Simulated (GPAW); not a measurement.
Runs of GPAW 26.7.0 on SiRu. It takes space group Pm-3m (No. 221, cubic). The conventional cell has a = 2.916 Å, b = 2.916 Å, c = 2.916 Å, α = 90.00°, β = 90.00°, γ = 90.00°. Around Ru (site symmetry m-3m) lie 8 Si at 2.53 Å. Si (site symmetry m-3m) has 8 Ru at 2.53 Å as nearest neighbours. The cell comes from a database or a generator and needn't be the stable form of this composition.

```csv
task,level,potentials or basis,U,k mesh,cutoff (eV),smearing,hybrids on these orbitals,symmetry,mesh quality,gap on the mesh (eV),pressure (GPa)
one-shot levels on a semilocal density,LDA,"the program's PAW data sets (release 1.2.1) made for this functional, pw",-,4 × 4 × 4,500,fermi-dirac 0.05 eV,"["HSE06", "YS-PBE0", "PBE0"]",point_group=False,coarse,none,-3.1
single point,LDA,"the program's PAW data sets (release 1.2.1) made for this functional, pw",-,9 × 9 × 9,600,gaussian 0.05 eV,-,-,not flagged,none,-5.3
single point,LDA,"the program's PAW data sets (release 1.2.1) made for this functional, pw",-,9 × 9 × 9,600,gaussian 0.02 eV,-,-,not flagged,none,-5.3
electron localisation function,PBEsol+D4+U,"PAW data sets generated in the run's folder for this functional, pw",Ru d U = 1 eV,9 × 9 × 9,600,fermi-dirac 0.02 eV,-,-,not flagged,none,(a)
```

Alike in all rows: no spin polarisation; cell as given.

**Question.** Fill in the values left out.

**Answer.** (a) -5.7.

Caveats: some runs use coarse meshes; the cutoff is short for stress and forces, so pressures can be off by a GPa or more (some runs); one-shot exact exchange on a metal's smeared states is rough (some runs); U without spin polarisation on a metal has little footing (some runs); pairwise dispersion overbinds metals, which lowers pressure and volume (some runs); the U is typed as a test and isn't derived for this compound (some runs).

A k mesh can miss the band edges, and the runs leave out spin-orbit coupling on Ru.

A gap of «none» marks a metal or a gap under the smearing width.

Not every run made on this cell is shown here.

Time and hardware: 4 timed runs behind this (inputs of 2 atoms) took 13 s to 4.6 min of wall time each, on one thread of Arm Neoverse V1 or Arm Neoverse V2. The hosts were shared with other jobs, which can slow a run.
